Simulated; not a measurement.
Method: DFT PBE, scalar-relativistic, plane waves, PAW. Cutoff 420 eV, Γ-centred meshes of about 0.25 Å⁻¹ or finer for metals and 0.3 Å⁻¹ for insulators (2π included), Gaussian smearing. No spin polarisation.

Relaxed structures of CdF₂, with energies over the first row. Coordination counts F atoms around Cd (those within 1.25 times the shortest such distance or 1.15 times the sum of covalent radii; the shortest distance is added where it is long for a bond).

| # | form | sites | V (Å³/atom) | coordination | ΔE (meV/atom) |
| --- | --- | --- | --- | --- | --- |
| 1 | fluorite type, Fm-3m | Cd 4a; F 8c | 13.7 | Cd 8 from 2.4 Å | 0 |
| 2 | rutile type, P4_2/mnm | Cd 2a; F 4f | 16.0 | Cd 6 | 0 |
| 3 | R-3m | Cd 3a, 3b; F 6c, 6c | 15.6 | Cd 6 | 60 |

A further structure, relaxed alike:

```
Cd F
1.0
     3.55334    0.00000    0.00000
    -1.77667    3.07728    0.00000
     0.00000    0.00000    4.97464
Cd F
1 2
Direct
  0.00000 0.00000 0.00000
  0.66667 0.33333 0.80001
  0.33333 0.66667 0.19999
```

**Question.** Where does it fall in the ranking, and at what energy?

**Answer.** It is the highest, 68 meV/atom above row 1, with space group P-3m1 (No. 164) and 18.1 Å³/atom; it is of the cadmium iodide type. Counting F atoms around Cd, this cell has Cd 6 and row 1 has Cd 8 from 2.4 Å. Cd has 6 F at 2.28 Å; around F lie 3 Cd at 2.28 Å.

Weakly bound directions are ill-defined at this level, which has no dispersion term (R-3m, P-3m1), and this can change margins and order among such cells. With atoms moved at random, row 1, row 2 and row 3 came back. The further cell had no clear such test and can be a saddle point. Row 1 has the structure into which a cell as deposited in COD relaxes.

Wall times, where recorded: PBE cell relaxation (6 runs, 3 to 6 atoms), 11 to 80 s each on one thread; PBE phonon run, 95 s on 3 threads. They ran on Intel Xeon at 2.5 GHz (Skylake/Cascade Lake). Launch command of the longest: `dft run input.yaml --threads 3 --pin off --max-ram 7680MiB --backend cpu --events-out ev --progress --plain --runs-dir out`. This isn't a like-for-like benchmark. The hosts were shared, and the program was a development build.
